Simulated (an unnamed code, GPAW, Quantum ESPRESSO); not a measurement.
**TePtSe: 3 runs at one level of theory**

```
Pt Te Se
1.0
     3.90767    0.00000    0.00000
    -1.95383    3.38414    0.00000
     0.00000    0.00000    5.34241
Pt Te Se
1 1 1
Direct
  0.32149 0.66288 0.99480
  0.00595 0.01340 0.25377
  0.66922 0.32918 0.75093
```

The cell comes from a database or a generator and needn't be the stable form of this composition.

Atoms were shifted at random by some hundredths of an Å from the given cell, which wasn't relaxed again for these runs.

Alike in all runs: task single point; functional PBEsol; k mesh 8 × 8 × 5; occupations fermi-dirac, width 0.05 eV; no spin polarisation; no spin-orbit coupling. Pressure is positive in compression and, in plane waves, holds the error of the finite cutoff.

| program and potentials | plane-wave cutoff (eV) | notes | pressure (GPa) | largest force (eV/Å) | energy over the undisturbed cell (meV/atom) |
| --- | --- | --- | --- | --- | --- |
| unnamed code, all-electron LAPW, scalar-relativistic | - | - | -2.72 | 0.744 | - |
| GPAW, PAW data sets generated for this functional | 600 | - | -3.13 | 0.693 | 10.05 |
| Quantum ESPRESSO, GBRV 1.5 PBEsol | 612 | - | -2.20 | 0.912 | 11.66 |

Force on atom 1 (Pt), eV/Å:

```tsv
program and potentials	x	y	z
unnamed code, all-electron LAPW, scalar-relativistic	0.496	0.430	-0.350
GPAW, PAW data sets generated for this functional	0.488	0.414	-0.267
Quantum ESPRESSO, GBRV 1.5 PBEsol	0.514	0.468	-0.590
```

The pressure spans -3.13 (GPAW, PAW data sets generated for this functional) to -2.20 GPa (Quantum ESPRESSO, GBRV 1.5 PBEsol), with all-electron results at -2.72.

The functional is the same throughout but for its coding, so the spread measures potentials, basis and numerics; runs on potential files found faulty are left out.

Wall times with 3 atoms in the input: PBEsol single point in the unnamed code, 2.8 min on 2 threads of Arm Neoverse V1. The hosts were shared, and the unnamed code was a development build. Quantum ESPRESSO was version 7.5.
